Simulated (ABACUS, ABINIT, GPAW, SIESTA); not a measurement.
CaC2: 4 runs at one level of theory

```
Ca C
1.0
    -1.93430    1.93430    3.20211
     1.93430   -1.93430    3.20211
     1.93430    1.93430   -3.20211
Ca C
1 2
Direct
  0.00834 0.01677 0.01044
  0.40709 0.40719 0.99759
  0.60455 0.60581 0.00134
```

The cell comes from a database or a generator and needn't be the stable form of this composition.

Atoms were shifted at random by some hundredths of an Å from the given cell, which wasn't relaxed again for these runs.

Alike in all runs: task single point; functional PBEsol; k mesh 10 × 10 × 10; occupations fermi-dirac, width 0.05 eV; no spin polarisation; no spin-orbit coupling. Pressure is positive in compression and, in plane waves, holds the error of the finite cutoff.

```tsv
program and potentials	plane-wave cutoff (eV)	notes	band gap (eV)	pressure (GPa)	largest force (eV/Å)	energy over the undisturbed cell (meV/atom)
SIESTA, files PseudoDojo sr-pbesol-0.4.1-standard, DZP (energy shift 0.003 Ry; two zetas on semicore shells; d shell added on Ca)	-	atomic basis	1.23	2.11	3.289	-2.15
GPAW, PAW data sets generated for this functional	800	-	1.21	-1.45	0.458	-
ABINIT, PseudoDojo NC SR PBEsol v0.4.1 standard	1116	-	1.20	-1.42	0.573	-
ABACUS, PseudoDojo NC SR 0.4.1 PBEsol standard, plane waves	1116	-	1.20	-1.42	0.573	0.10
```

Force on atom 3 (C), eV/Å:

| program and potentials | x | y | z |
| --- | --- | --- | --- |
| SIESTA, files PseudoDojo sr-pbesol-0.4.1-standard, DZP (energy shift 0.003 Ry; two zetas on semicore shells; d shell added on Ca) | 0.055 | 0.012 | 3.288 |
| GPAW, PAW data sets generated for this functional | 0.033 | 0.000 | 0.457 |
| ABINIT, PseudoDojo NC SR PBEsol v0.4.1 standard | 0.033 | 0.001 | 0.572 |
| ABACUS, PseudoDojo NC SR 0.4.1 PBEsol standard, plane waves | 0.032 | 0.001 | 0.572 |

The band gap spans 1.20 (ABINIT, PseudoDojo NC SR PBEsol v0.4.1 standard) to 1.23 eV (SIESTA, files PseudoDojo sr-pbesol-0.4.1-standard, DZP (energy shift 0.003 Ry; two zetas on semicore shells; d shell added on Ca)). The pressure spans -1.45 (GPAW, PAW data sets generated for this functional) to 2.11 GPa (SIESTA, files PseudoDojo sr-pbesol-0.4.1-standard, DZP (energy shift 0.003 Ry; two zetas on semicore shells; d shell added on Ca)). The pressure on the cell as given of SIESTA, files PseudoDojo sr-pbesol-0.4.1-standard, DZP (energy shift 0.003 Ry; two zetas on semicore shells; d shell added on Ca) lies far from the others; the cause wasn't traced. The gap is indirect and read on the mesh alone. Rows in atomic bases carry the error of their basis and grid, which can be large.

Differences between rows come from potentials, basis sets and numerical settings, since the functional is the same but for its coding. Runs on potential files found faulty are left out.

Wall time of the runs with 3 atoms in the input: PBEsol single point in GPAW, 1.7 min on 4 MPI ranks. They ran on various AMD EPYC, Arm Neoverse and Intel Xeon processors. Each time covers all that its run computed. The hosts were shared with other jobs.
